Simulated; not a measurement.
Write the native input for the program that does the following.

```yaml
Task: band structure
Functional: PBE
Potentials_or_basis: built-in PAW
Cutoff: "420 eV (not typed: the program's choice for these potentials)"
k_mesh: 8 × 8 × 3
Occupations: fermi-dirac, width 0.05 eV
Spin: no spin polarisation
Path: "[[\"G\", \"X\", \"M\", \"G\", \"Z\", \"R\", \"A\", \"Z\"], [\"X\", \"R\"], [\"M\", \"A\"]]"
Points_for_each_segment_of_the_path: 14
```

GeS2:

```
Ge S
1.0
     3.48735    0.00000    0.00000
     0.00000    3.48735    0.00000
     0.00000    0.00000   11.38043
Ge S
2 4
Direct
  0.50000 0.50000 0.00000
  0.00000 0.00000 0.50000
  0.50000 0.00000 0.12346
  0.50000 0.00000 0.62346
  0.00000 0.50000 0.37654
  0.00000 0.50000 0.87654
```

Measurements of this composition are mostly on another form, of space group No. 14.

The input as run:

input.yaml

```yaml
crystal:
  lattice:
    - [3.48734955, 0.0, 0.0]
    - [0.0, 3.48734955, 0.0]
    - [0.0, 0.0, 11.38042621]
  atoms:
    - { symbol: Ge, position: [0.5, 0.5, 0.0] }
    - { symbol: Ge, position: [0.0, 0.0, 0.5] }
    - { symbol: S, position: [0.5, 0.0, 0.12345634] }
    - { symbol: S, position: [0.5, 0.0, 0.62345634] }
    - { symbol: S, position: [0.0, 0.5, 0.37654366] }
    - { symbol: S, position: [0.0, 0.5, 0.87654366] }
hamiltonian:
  xc: pbe
  pseudopotentials: { kind: paw }
kpoints:
  mp_grid: { grid: [8, 8, 3] }
  band_path:
    path:
      - [[0.0, 0.0, 0.0], [0.0, 0.5, 0.0], [0.5, 0.5, 0.0], [0.0, 0.0, 0.0], [0.0, 0.0, 0.5], [0.0, 0.5, 0.5], [0.5, 0.5, 0.5], [0.0, 0.0, 0.5]]
      - [[0.0, 0.5, 0.0], [0.0, 0.5, 0.5]]
      - [[0.5, 0.5, 0.0], [0.5, 0.5, 0.5]]
    npoints: 14
scf:
  occupations: { method: fermi_dirac, width: 0.05 }
  n_extra_bands: 15
output:
  forces: true
  stress: true
  eigenvalues: true
  fatbands: false
```

Potentials or basis: built-in PAW.

Launch:

```sh
$ dft run input.yaml --threads 2 --pin off --max-ram 5632MiB --backend cpu --events-out ev --progress --plain --runs-dir out
```

Results of the run:

| Item | Value |
| --- | --- |
| Pressure | 2.5 GPa |
| Largest force | 0.314 eV/Å |
| Band gap on the k mesh | 1.13 eV, indirect (least direct gap 1.38 eV) |
| Band gap along the path | 1.12 eV, indirect (least direct gap 1.38 eV) |

Caveat: this functional lacks dispersion, which binds the layers, so the pressure and a relaxed spacing across them are unreliable.

Run time: 18 s on 2 threads of Intel(R) Xeon(R) Processor @ 2.70GHz, with other jobs on the host, peak memory 0.61 GiB.
